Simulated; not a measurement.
## DFT+U series on FeAgO₂ (R-3m)

```
Fe Ag O
1.0
     1.51955    0.87731    6.19667
    -1.51955    0.87731    6.19667
     0.00000   -1.75463    6.19667
Fe Ag O
1 1 2
Direct
  0.50000 0.50000 0.50000
  0.00000 0.00000 0.00000
  0.11120 0.11120 0.11120
  0.88880 0.88880 0.88880
```

The geometry is a structure as deposited in COD, held fixed and not relaxed.

Settings: LDA, 11×11×11 k mesh, Fermi–Dirac smearing of 0.05 eV. PAW means the program on its default frozen-core files; LAPW is all-electron LAPW. Site moments are integrated in spheres about the atoms, whose radii differ between the methods. Start moments of the first PAW run (μB): Fe1 3.

U is Dudarev's effective value on Löwdin-orthogonalised free-atom orbitals with fully localised double counting, unless a row says otherwise (a row with U and J takes Liechtenstein's form); the search for lower states is left at its default. Gaps are Kohn–Sham gaps on the k mesh over both spins.

Without U, PAW counts the shell on its file's own orbitals, so that entry can be offset from the others.

| run | largest site moment PAW (μB) | largest site moment LAPW (μB) | gap PAW (eV) | gap LAPW (eV) | Fe d electrons PAW | electrons LAPW | P PAW (GPa) | P LAPW (GPa) |
| --- | --- | --- | --- | --- | --- | --- | --- | --- |
| no U | 3.00 | 3.16 | metal | metal | 6.26 | 6.17 | -13.8 | -13.9 |
| U = 1 eV on Fe d | 3.75 | – | metal | – | 5.97 | – | -7.7 | – |
| U = 3 eV on Fe d | 3.87 | 4.09 | 0.47 | 0.47 | 5.88 | 5.88 | -6.4 | -6.3 |
| U = 5 eV on Fe d | 3.93 | 4.15 | 0.96 | 0.96 | 5.81 | 5.81 | -5.6 | -5.6 |
| U = 3 eV on Fe d, standard search for lower states | 3.87 | – | 0.47 | – | 5.88 | – | -6.4 | – |

Task: How does the PAW gap respond to U?

Result: It is closed up to U = 1 eV and open from 3 eV. From U = 3 to 5 eV it goes from 0.47 to 0.96 eV, a mean slope of 0.24, by way of 0.47, 0.96 eV. A slope near one would mean that both band edges belong to the corrected shell, and a slope near zero that neither does.

Task: Give the eigenvalues of the occupation matrix of Fe1 d for «U = 5 eV on Fe d» by PAW.

Result: Majority spin: 0.99, 0.99, 1.00, 1.00, 1.00. Minority spin: 0.06, 0.08, 0.08, 0.30, 0.30.

The PAW files were made with PBE; the program remakes their cores once for the run's functional and then keeps them frozen. These are results for the start and cell typed. The real compound can order otherwise, in a larger cell, or not at all, since semilocal functionals at zero temperature often overstate magnetism.

Timing: 8 timed runs behind this (inputs of 4 atoms) took 24 s to 6.9 min of wall time each (median 41 s), on 2 threads of Arm Neoverse V1. Launch command: `dft run input.yaml --threads 2 --pin off --max-ram 6144MiB --backend cpu --events-out ev --progress --plain --runs-dir out`. The hosts were shared, so the times are rough. The program was a development build.
